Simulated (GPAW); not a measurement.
# GaAs (P6_3mc) in GPAW: settings compared

One crystal, GaAs, is run at these levels: PBE, PBE+D3(BJ); tasks: single point, relaxation of cell and atoms.

Everything below comes from runs of GPAW 26.7.0. Logs are shortened: lines on timing, memory, paths and dates and some standing lists are left out, and cuts for length are marked. The log counts tension as positive stress, the text compression.

### 1 The structure

It takes space group P6_3mc (No. 186, hexagonal). The conventional cell has a = 3.994 Å, b = 3.994 Å, c = 6.586 Å, α = 90.00°, β = 90.00°, γ = 120.00°. As (site symmetry 3m) has 4 Ga at 2.45 to 2.46 Å as nearest neighbours. Around Ga (site symmetry 3m) lie 4 As at 2.45 to 2.46 Å.

Measurements of this composition are mostly on another form, of space group No. 216.

### 2 Single point, PBE

The input, run.py:

```python
from ase.dft.bandgap import bandgap
from ase.io import read, write
from ase.units import GPa
from gpaw import GPAW, PW

atoms = read('POSCAR')

calc = GPAW(mode=PW(600),
            xc='PBE',
            kpts={'size': (8, 8, 4), 'gamma': True},
            occupations={'name': 'methfessel-paxton', 'order': 0, 'width': 0.027000000000000003},
            nbands=18,
            convergence={'density': 1e-05, 'energy': 1e-05},
            maxiter=150,
            txt='gpaw.txt')
atoms.calc = calc
energy = atoms.get_potential_energy()
forces = atoms.get_forces()
stress = atoms.get_stress()
calc.write('gs.gpw')
write('result.traj', atoms)
print(f'Energy: {energy:.6f} eV')
print('Forces (eV/A):')
print(forces.round(4))
print('Stress (GPa):', (stress / GPa).round(3))
print('Fermi level:', round(calc.get_fermi_level(), 4), 'eV')
print(f'Gap: {bandgap(calc)[0]:.4f} eV, direct: {bandgap(calc, direct=True)[0]:.4f} eV')
```

The input, POSCAR:

```
GaAs
1.0
    3.9935904432      0.0000000000      0.0000000000
   -1.9967952216      3.4585507761      0.0000000000
    0.0000000000      0.0000000000      6.5861091900
As Ga
2 2
Direct
    0.6666666667      0.3333333333      0.8740159000
    0.3333333333      0.6666666667      0.3740159000
    0.6666666667      0.3333333333      0.4999841000
    0.3333333333      0.6666666667      0.9999841000
```

Potentials or basis: GPAW PAW data sets (gpaw-data 1.2.1), pw.

The run is started by

```bash
$ OMP_NUM_THREADS=1 python run.py
```

gpaw.txt:

```text
__  _  _
 | _ |_)|_||  |
 |__||  | ||/\| - 26.7.0

Input parameters:
  mode=PW(ecut=600.0),
  convergence={'density': 1e-05, 'energy': 1e-05},
  kpts=MonkhorstPack(size=(8, 8, 4), gamma=True),
  maxiter=150,
  nbands=18,
  occupations=Occupations(name='methfessel-paxton', order=0, width=0.027000000000000003),
  xc=XC(name='PBE')

Diagonalizing LCAO Hamiltonian
Converting LCAO to pw mode

        Ga
            As

            Ga
        As

Atoms  # Å, Bohr magnetons
|   | symbol |         x |        y |        z |    initial magnetic moments |
|---|--------|-----------|----------|----------|-----------------------------|
| 0 |     As |  1.996795 | 1.152850 | 5.756364 | ( 0.0000,  0.0000,  0.0000) |
| 1 |     As | -0.000000 | 2.305701 | 2.463310 | ( 0.0000,  0.0000,  0.0000) |
| 2 |     Ga |  1.996795 | 1.152850 | 3.292950 | ( 0.0000,  0.0000,  0.0000) |
| 3 |     Ga | -0.000000 | 2.305701 | 6.586004 | ( 0.0000,  0.0000,  0.0000) |

Unit cell  # Å
| periodic |         x |        y |        z |  lengths |     angles |
|----------|-----------|----------|----------|----------|------------|
|      yes |  3.993590 | 0.000000 | 0.000000 | 3.993590 |  90.000000 |
|      yes | -1.996795 | 3.458551 | 0.000000 | 3.993590 |  90.000000 |
|      yes |  0.000000 | 0.000000 | 6.586109 | 6.586109 | 120.000000 |

Number of symmetries: 6
Symmetry operations  # r_c * U_cc + t_c -> r_c
|   | kind |            matrix            |
|---|------|------------------------------|
| 0 |  σ   |  1, 1, 0,  0,-1, 0,  0, 0, 1 |
| 1 |  E   |  1, 0, 0,  0, 1, 0,  0, 0, 1 |
| 2 |  C3  |  0, 1, 0, -1,-1, 0,  0, 0, 1 |
| 3 |  σ   |  0,-1, 0, -1, 0, 0,  0, 0, 1 |
| 4 |  σ   | -1, 0, 0,  1, 1, 0,  0, 0, 1 |
| 5 |  C3  | -1,-1, 0,  1, 0, 0,  0, 0, 1 |

BZ-sampling:
  Number of BZ points: 256
  Number of IBZ points: 35

  Monkhorst-Pack size: [8, 8, 4]
  Monkhorst-Pack shift: [0.0625, 0.0625, 0.125]

K-points  # in reciprocal-cell coordinates
|     |                                coordinates |     weight |
|-----|--------------------------------------------|------------|
|   0 | (  0.00000000,   0.00000000,   0.00000000) | 0.00390625 |
|   1 | (  0.00000000,   0.00000000,   0.25000000) | 0.00781250 |
|   2 | (  0.00000000,   0.00000000,   0.50000000) | 0.00390625 |
|   3 | (  0.12500000,   0.00000000,  -0.25000000) | 0.02343750 |
|   4 | (  0.12500000,   0.00000000,   0.00000000) | 0.02343750 |
|   5 | (  0.12500000,   0.00000000,   0.25000000) | 0.02343750 |
|   6 | (  0.12500000,   0.00000000,   0.50000000) | 0.02343750 |
|   7 | (  0.25000000,  -0.12500000,   0.00000000) | 0.02343750 |
|   8 | (  0.25000000,  -0.12500000,   0.25000000) | 0.04687500 |
|   9 | (  0.25000000,  -0.12500000,   0.50000000) | 0.02343750 |
| ... |                                            |            |
|  34 | (  0.50000000,   0.50000000,   0.50000000) | 0.01171875 |

Plane wave coefficients: 3062
Cutoff: 600.0 eV

Spin-components: 1 (collinear spins)
Bands:           18
Projectors:      20
Spin-degeneracy: 2
Datatype:        complex128

Parallelization:
  kpt:    1
  domain: 1
  band:   1

Density:
  Valence electrons: 16.0
  Components: 1
  Grid points: [24 24 40]
  Charge: 0.0  # |e|

Potential:
  Grid points: [24 24 40]

species:
  As:
    name:    Arsenic
    Z:       33.0
    valence: 5
    core:    28
    charge:  0.0  # [|e|]
    compensation charges:
      type: gauss
      rc: 0.33  # [Å]
      lmax: 2
    cutoffs:
      filter: 1.87  # [Å]
      core: 2.96  # [Å]
    projectors
    | kind |    occ | energy [eV] | rcut [Å] |
    |------|--------|-------------|----------|
    |   4s |  2.000 |     -14.487 |    1.058 |
    |   4p |  3.000 |      -5.196 |    1.058 |
    |    s |        |      12.725 |    1.058 |
    |    p |        |      22.016 |    1.058 |
    |    d |        |       0.000 |    1.058 |

    Using partial waves for As as LCAO basis

  Ga:
    name:    Gallium
    Z:       31.0
    valence: 3
    core:    28
    charge:  0.0  # [|e|]
    compensation charges:
      type: gauss
      rc: 0.37  # [Å]
      lmax: 2
    cutoffs:
      filter: 2.06  # [Å]
      core: 4.17  # [Å]
    projectors
    | kind |    occ | energy [eV] | rcut [Å] |
    |------|--------|-------------|----------|
    |   4s |  2.000 |      -8.945 |    1.164 |
    |   4p |  1.000 |      -2.580 |    1.164 |
    |    s |        |      18.266 |    1.164 |
    |    p |        |      24.631 |    1.164 |
    |    d |        |       0.000 |    1.164 |

    Using partial waves for Ga as LCAO basis

Reference energy: -228775.290258  # eV

eigensolver:
  PPCG
  Converge bands: occupied
  niter=2

density mixing:
  MSR1-Mixer
  Pratt-step length: 0.05
  Maximum mixing coefficient: 0.75
  Old densities: 10
  SVD Regularization: 0.005
  Good broyden scale: 1.0
  Trust region scale: 1.0
  Backstep threshold: 4.0
  History deletion threshold: 6.0
  Fourier metric: weight=20.0, sigma=0.015

occupation numbers:
  Methfessel-Paxton:
    width: 0.0270  # eV
    order: 0

poisson solver:
  ecut: 4800.0  # eV

xc functional:
  name: PBE with 2 nearest neighbor stencil

convergence criteria:
[... 6 lines left out ...]
|iter     | |      energy | eigst |  dens |
|---------|-|-------------|-------|-------|
|iter:   1| |  -16.613126 | -0.65 |       |
|iter:   2| |  -16.578461 | -2.96 | -0.89 |
|iter:   3| |  -16.429205 | -2.12 | -0.93 |
|iter:   4| |  -16.432711 | -3.76 | -1.52 |
|iter:   5| |  -16.433274 | -4.62 | -2.04 |
|iter:   6| |  -16.433322 | -5.89 | -2.78 |
|iter:   7| |  -16.433324c| -7.20 | -3.52 |
|iter:   8| |  -16.433324c| -7.86c| -4.03 |
|iter:   9| |  -16.433324c| -7.62c| -4.33 |
|iter:  10| |  -16.433324c| -8.53c| -5.32c|

Converged in 10 steps
Energy contributions relative to reference atoms: (reference = -228775.290258)

Energy contributions:
  Kinetic:          51.879922
  Coulomb:         -45.911209
  Zero:              0.039122
  External:          0.000000
  Xc:              -22.441158
  Entropy:          -0.000000
  Spinorbit:         0.000000
  ----------------------------
  Free energy:     -16.433324
  Extrapolated:    -16.433324

dipole moment: (-0.000035, -0.000058, 20.707501)  # |e|*Ang

Fermi level: 5.059
Eigenvalues  # (at kpt = [0.000, 0.000, 0.000])
| band index |      eig [eV] | occ [0-2] |
|------------|---------------|-----------|
|          0 |        -7.807 |     2.000 |
|          1 |        -6.204 |     2.000 |
|          2 |        -1.728 |     2.000 |
|          3 |         3.706 |     2.000 |
|          4 |         3.706 |     2.000 |
|          5 |         4.766 |     2.000 |
[... 8 lines left out ...]
|         14 |        10.376 |     0.000 |
|         15 |        12.281 |     0.000 |
|        ... |               |           |
|         17 |        12.986 |     0.000 |

Gap: 0.536 eV
Transition (v -> c):
  (s=0, k=0, n=7, [0.00, 0.00, 0.00]) -> (s=0, k=0, n=8, [0.00, 0.00, 0.00])
No difference between direct/indirect transitions

Forces  # eV/Ang
|        x |        y |        z |
|----------|----------|----------|
| -0.00000 |  0.00000 | -0.02075 |  # As   0
|  0.00000 |  0.00000 | -0.02086 |  # As   1
| -0.00000 | -0.00000 |  0.02079 |  # Ga   2
|  0.00000 |  0.00000 |  0.02080 |  # Ga   3

Stress tensor  # eV/Ang^3
|         x |         y |         z |
|-----------|-----------|-----------|
| -0.023767 |  0.000000 | -0.000000 |
|  0.000000 | -0.023767 | -0.000000 |
| -0.000000 | -0.000000 | -0.022768 |

# Writing to gs.gpw (mode='')
```

Run time: 37 s. Hardware: 1 thread of Arm Neoverse V1, shared host; peak memory 0.21 GiB.

What came out:

```
Free energy            : -16.4333 eV
Pressure               : 3.8 GPa
Largest force          : 0.021 eV/Å
Band gap on the k mesh : 0.54 eV, direct
```

Forces on the atoms (eV/Å):
```
As   0.000  0.000 -0.021
As   0.000  0.000 -0.021
Ga   0.000  0.000  0.021
Ga   0.000  0.000  0.021
```

Stress tensor (GPa, compression positive):
```
3.81 0.00 0.00
0.00 3.81 0.00
0.00 0.00 3.65
```

A k mesh can miss the band edges. A hybrid or GW would open this gap; PBE tends to underestimate it.

[end of part 1 of 2]
